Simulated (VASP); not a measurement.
Input of a VASP 6.6.1 run:

File INCAR:

```
PREC = Accurate ; ENCUT = 520
EDIFF = 1E-7 ; ISMEAR = 0
SIGMA = 0.1 ; LREAL = F
LASPH = T ; NELM = 60
ALGO = Normal ; ISIF = 2
LWAVE = F ; LCHARG = F
GGA = PE ; NBANDS = 11
```

The input KPOINTS:

```
Automatic mesh
0
Gamma
  20 20 20
```

Contents of POSCAR:

```
Ni                                      
1.0
   -0.0000000000      1.8068773185      1.8068773185
    1.8068773185      0.0000000000      1.8068773185
    1.8068773185      1.8068773185      0.0000000000
  Ni            
     1
Direct
     0.0000000000000000    0.0000000000000000    0.0000000000000000
```

Potentials or basis: VASP PAW PBE potentials, release 64 (Ni).

Run with:

```sh
$ cat potpaw_PBE.64/Ni/POTCAR > POTCAR
$ mpirun -np 1 vasp_std > vasp.out
```

Question: Predict the band gap on the k mesh.

Answer: None (metal or under the smearing width).

Question: Predict the pressure.

Answer: -13.9 GPa.

Caveat: the run has no spin polarisation. Spin polarisation is off, so any magnetic state and its effect on volume and gap are missing.

Time and hardware: the PBE single point behind this took 25 s of wall time on one MPI rank of Intel Xeon Platinum 8259CL (Skylake/Cascade Lake). The host was shared with other jobs.
